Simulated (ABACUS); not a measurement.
A run of ABACUS 3.10.1 is set up as follows.

The input INPUT:

```
INPUT_PARAMETERS
suffix              ZrTiN2
calculation         scf
basis_type          pw
pseudo_dir          ./
symmetry            1
dft_functional      pbe
ecutwfc             84
pseudo_rcut         10
nspin               1
nbands              21
ks_solver           dav
smearing_method     fd
smearing_sigma      0.00367493
scf_thr             1e-08
scf_nmax            100
mixing_type         broyden
mixing_beta         0.7
cal_force           1
cal_stress          1
out_chg             1
out_pot             2
out_elf             1
```

The input STRU:

```
ATOMIC_SPECIES
Zr 91.2240 Zr.upf
Ti 47.8670 Ti.upf
N 14.0070 N.upf

LATTICE_CONSTANT
1.8897261246

LATTICE_VECTORS
3.1587430000 0.0000000000 0.0000000000
0.0000000000 3.1587430000 0.0000000000
0.0000000000 0.0000000000 4.4596630000

ATOMIC_POSITIONS
Direct

Zr
0.0
1
0.0000000000 0.0000000000 0.0000000000 1 1 1

Ti
0.0
1
0.5000000000 0.5000000000 0.5000000000 1 1 1

N
0.0
2
0.5000000000 0.5000000000 0.0000000000 1 1 1
0.0000000000 0.0000000000 0.5000000000 1 1 1
```

File KPT:

```
K_POINTS
0
Gamma
8 8 6 0 0 0
```

Potentials or basis: PseudoDojo NC SR 0.4.1 PBE standard, plane waves.

Command:

```sh
$ OMP_NUM_THREADS=1 mpirun -np 4 abacus > log
```

(1) What does it give for the pressure?

(2) What does it give for the band gap on the k mesh?

Results:

(1) -2.5 GPa.

(2) none (metal or under the smearing width).

Caveat: there are fewer bands than atomic start orbitals, so a level may be missed at k points of high symmetry.

Cost: the PBE single point behind this (4 atoms in its input) took 49 s of wall time on 4 MPI ranks of Intel Xeon Platinum 8375C (Ice Lake). The host was shared, so the time is rough.
